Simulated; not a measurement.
# All-electron card of KCuSe

```xyz
6
Lattice="4.1800 0.0000 0.0000 -2.0900 3.6200 0.0000 0.0000 0.0000 9.5400" Properties=species:S:1:pos:R:3 pbc="T T T"
K     0.0000    0.0000    0.0000
K     0.0000    0.0000    4.7700
Cu    0.0000    2.4133    7.1550
Cu    2.0900    1.2067    2.3850
Se    0.0000    2.4133    2.3850
Se    2.0900    1.2067    7.1550
```

Atoms are numbered in the order listed.

The cell is COD entry 7221372, as deposited and not checked against the literature; nothing was relaxed.

All numbers are computed: DFT, PBE, all-electron LAPW, scalar-relativistic; DFT, PBE, PAW with the program's default frozen-core files, scalar-relativistic; DFT, PBE, all-electron PAW with datasets made for the crystal, scalar-relativistic.

For LAPW: a Γ-centred 8×8×3 k mesh, Fermi–Dirac smearing of 0.03 eV, basis error target 1 meV/atom, no spin polarisation. PAW takes a cutoff of 420 eV at this cell. The crystal-made all-electron datasets (AE datasets) take a cutoff of 220 eV at this cell. The runs share mesh, smearing and spin set-up. Values come from LAPW unless marked.

- Bader charges (from the PAW run): K1 +0.76, Cu3 +0.16, Se5 -0.92 e
- Löwdin charges (with 0.40 e of the cell spilling out of the atomic basis, so their sizes and signs hang on that basis): K1 0.68, Cu3 0.43, Se5 -0.91 e
- Band gap: 0.25 eV, direct at Γ (so small a gap may close at points that the mesh and path miss)
- Volume per atom: 24.06 Å³

Q: Give the computed value. Pressure at this cell.

A: 1.22 GPa.

Q: Give the computed value. Stress xx, yy, zz (compression positive).

A: 1.01, 1.01, 1.64 GPa.

Q: Give the computed value. Field gradients Vzz (crystal-made datasets).

A: K1 -1.42 (η = 0.00), Cu3 9.74 (η = 0.00), Se5 -11.26 (η = 0.00) in 10²¹ V/m².

Run times: 3 timed runs behind this (inputs of 6 atoms) took 16 to 25 s of wall time each, on 2 threads (processor not recorded). The program was a development build.
